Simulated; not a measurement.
Input for the program (plane-wave DFT, PAW):

```yaml
crystal:
  lattice:
    - [0.0, 2.404411167, 2.404411167]
    - [2.404411167, 0.0, 2.404411167]
    - [2.404411167, 2.404411167, 0.0]
  atoms:
    - { symbol: B, position: [0.0, 0.0, 0.0] }
    - { symbol: As, position: [0.25, 0.25, 0.25] }
basis:
  ecutwfc: 420
kpoints:
  mp_grid: { grid: [10, 10, 10] }
  band_path: { path: [VBM, CBM], npoints: 2 }
hamiltonian:
  xc: pbe
scf:
  occupations: { method: gaussian, width: 0.02 }
output:
  forces: false
  stress: false
  eigenvalues: true
magnetization:
  noncollinear: true
  spin_orbit: true
checkpoint:
  read: start.run
  write: ck
  compress: false
  write_wavefunctions: false
  write_every: 100000
```

Launched with
```bash
dft run input.yaml --threads 1 --pin off --max-ram 2560MiB --backend cpu --events-out ev --progress --plain --runs-dir out
```

Level of theory: DFT PBE, spin-orbit coupling, plane waves, PAW.

Part of what the program printed, abridged:

```
Warning: checkpoint.read: basis.xc_grid differs: saved 2, current 1 (points along each axis for each point of the dense box; ...
Pseudopotentials: kind: paw_fr
Pseudopotential: B, paw_fr, valence charge 3, recommended cutoff 420 eV (normal)#standard-fr
Pseudopotential: As, paw_fr, valence charge 15, recommended cutoff 420 eV (normal)#standard-fr
Functional definition: PBE
non-collinear run that drives no moment, with spin-orbit: no starting moment large enough to seed its density (crystal.atoms[].spin), no starting occupations that ask for one, no magnetisation constraint and no magnetic field, so the semilocal B_xc is pinned to zero
Crystal: 2 atoms, lattice volume = 27.801 Å³
Basis set: ecut = 420 eV, 537 PW (Γ)
Bands: 26, of which v1, the nominal top of the filled ones, is band 18 counted from 1 (17 counted from 0)
Symmetry: 24 space group operations + 24 with time reversal
Magnetic group: BNS 216.75 (UNI 1577), of the structure as read, at distance tolerance 3.0e-5 Å
k-points: 47 of 1000 (time reversal used)
Projection manifold: j_resolved (fully-relativistic pseudo-atomic orbitals)
Initial density: read from a saved state, or passed on in memory by an earlier SCF of this step, an earlier step, the calling program or the single point that the run made first
Initial wavefunctions: pseudopotential atomic-orbital guess
Functional: x = pbe(κ = 0.804, μ = 0.21951497), c = pbe(β = 0.06672455)
SCF iter   1: F=—  HF=-5012.231151 eV  |F-HF|=—  |Δ(HF+E_count)|=         —  Δρ=5.47e-6  dr2=4.64e-9  dr2_m=0.00e0 (ungated) ethr=7.64e-8  |M|=0.00e0 ∫|m|=0.00e0 μB  |m|>n=0.0e0 m-floor=0.0e0 τ_xc=0.0e0  β_m=0.30  ⟨swp⟩=2.9  Hψ=9700  notcnv=0
SCF iter   2: F=-5012.231151 eV  HF=-5012.231151 eV  |F-HF|=4.75e-9  |Δ(HF+E_count)|=   1.76e-9  Δρ=3.83e-6  dr2=2.33e-9  dr2_m=0.00e0 (ungated) ethr=2.58e-11  |M|=0.00e0 ∫|m|=0.00e0 μB  |m|>n=0.0e0 m-floor=0.0e0 τ_xc=0.0e0  ⟨swp⟩=4.1  Hψ=3442  notcnv=0
SCF 1 converged in 2 iterations: F = -5012.231151 eV  dr2 = 2.33e-9
SCF converged after 2 iterations
Magnetization: |M| = 0.0000 μB, M = (+0.0000, +0.0000, +0.0000) μB
Absolute magnetization: 0.0000 μB (∫|m|)
  site 0: m = (+0.0000, +0.0000, +0.0000) μB, |m| = 0.0000 μB  (R = 0.86 Å)
  site 1: m = (+0.0000, +0.0000, +0.0000) μB, |m| = 0.0000 μB  (R = 0.86 Å)
Free energy (F): -5012.231151 eV
Harris-Foulkes:  -5012.231151 eV  (|F-HF|=4.75e-9)
Internal energy: -5012.231151 eV  (E = F + TS)
E sigma→0 (E₀):  -5012.231151 eV
Fermi energy:    11.444635 eV
--- Per-component energies (eV) ---
  E_band       = -214.982549
  E_kinetic    = 151.236664
  E_local      = -1711.475924  (includes V_loc(G=0)·N_el)
  E_nonlocal   = -657.513692
  E_hartree    = 946.690036
  E_xc         = -111.118883
  E_vxc        = -117.244655  (∫ρ·V_xc dr)
  E_paw        = -1915.694659  (= ΣΔE_a)
  E_vpaw       = 226.635061  (= ΣTr[D̂ρ^β])
  E_aug_tail   = 0.000006  (compensation charges beyond the density's cutoff)
  E_ewald      = -1714.354698
  E_smearing   =  0.000000  (= −TS)
--- Band table (eV; the first three rows and the last of 47) ---
  k-point 0: bands = ["-25.3944", "-25.3944", "-25.3944", "-25.3944", "-24.6769", "-24.6769", "-24.6641", "-24.6641", "-24.6641", "-24.6641", "-4.4118", "-4.4118", "10.6656", "10.6656", "10.8752", "10.8752", "10.8752", "10.8752", "13.9288", "13.9288", "14.1377", "14.1377", "14.1377", "14.1377", "15.2331", "15.2331"]
  k-point 1: bands = ["-25.3945", "-25.3940", "-25.3938", "-25.3938", "-24.6763", "-24.6763", "-24.6642", "-24.6642", "-24.6637", "-24.6632", "-4.2505", "-4.2505", "9.4151", "9.4151", "10.4505", "10.4505", "10.5812", "10.5826", "14.1463", "14.1463", "14.4048", "14.4048", "14.5246", "14.5264", "16.1600", "16.1600"]
  k-point 2: bands = ["-25.3943", "-25.3936", "-25.3924", "-25.3924", "-24.6749", "-24.6749", "-24.6645", "-24.6645", "-24.6622", "-24.6614", "-3.7754", "-3.7754", "7.0916", "7.0916", "9.8818", "9.8818", "10.0196", "10.0216", "13.9180", "13.9180", "15.0963", "15.0963", "15.2269", "15.2308", "17.8313", "17.8313"]
  k-point 46: bands = ["-25.3915", "-25.3902", "-25.3892", "-25.3877", "-24.6713", "-24.6683", "-24.6616", "-24.6602", "-24.6601", "-24.6585", "-0.1979", "-0.1976", "2.7576", "2.8253", "5.4971", "5.6294", "5.8254", "5.8430", "15.3124", "15.3497", "15.6184", "15.6199", "18.4348", "18.5795", "18.6585", "18.6864"]
```

Self-consistency was reached.

Time: 13 s on 1 thread of Intel(R) Xeon(R) Processor @ 2.70GHz (shared host), peak memory 0.4 GiB.

The run starts from the saved density of an earlier one, so iterations and time are fewer than from atoms.